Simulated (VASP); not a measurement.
Wanted: the native input for a VASP 6.6.1 run.

- Task: relaxation of cell and atoms
- Functional: PBEsol
- Potentials or basis: VASP PAW PBE potentials, release 64 (B, Ru_pv)
- Cutoff: 600 eV
- k mesh: 14 × 8 × 10
- Occupations: methfessel-paxton, width 0.1 eV
- Spin: no spin polarisation
- Further INCAR settings: ALGO = Normal; EDIFF = 1e-06; IBRION = 2; EDIFFG = -0.01; NSW = 90; ISIF = 3

The structure of B2Ru lies in POSCAR:

```
B2Ru
1.0
    2.8650000000      0.0000000000      0.0000000000
    0.0000000000      4.6450000000      0.0000000000
    0.0000000000      0.0000000000      4.0450000000
B Ru
4 2
Direct
    0.0000000000      0.8090000000      0.3610000000
    0.0000000000      0.1910000000      0.3610000000
    0.5000000000      0.3090000000      0.6390000000
    0.5000000000      0.6910000000      0.6390000000
    0.0000000000      0.0000000000      0.8492000000
    0.5000000000      0.5000000000      0.1508000000
```

These files were run (other wordings do the same):

INCAR

```
PREC = Accurate
ENCUT = 600
EDIFF = 1E-6
ISMEAR = 1
SIGMA = 0.1
LREAL = False
LASPH = True
NELM = 80
ALGO = Normal
ISIF = 3
LWAVE = False
LCHARG = False
GGA = PS
IBRION = 2
NSW = 90
EDIFFG = -0.01
KPAR = 2
```

KPOINTS

```
Automatic mesh
0
Gamma
  14 8 10
```

Potentials or basis: VASP PAW PBE potentials, release 64 (B, Ru_pv).

Command:

```sh
$ cat potpaw_PBE.64/B/POTCAR potpaw_PBE.64/Ru_pv/POTCAR > POTCAR
$ mpirun -np 2 vasp_std > vasp.out
```

It gave:

```
Relaxed volume                         : 8.85 Å³/atom
Relaxed cell                           : a = 2.851 Å, b = 4.627 Å, c = 4.024 Å, α = 90.00°, β = 90.00°, γ = 90.00°
Space group after relaxing (to 0.05 Å) : Pmmn (No. 59)
Energy gained by relaxing              : 6.0 meV/atom
Ionic steps                            : 10
Pressure after relaxing                : -0.1 GPa
Largest force after relaxing           : 0.009 eV/Å
Band gap on the k mesh                 : none (metal or under the smearing width)
```

Caveat: the PAW data sets were made with another functional, which shifts forces and pressure a little.

Wall time 4.9 min on 2 MPI ranks on Intel(R) Xeon(R) 6975P-C (Granite Rapids), on a shared host, peak memory 0.42 GiB a rank.
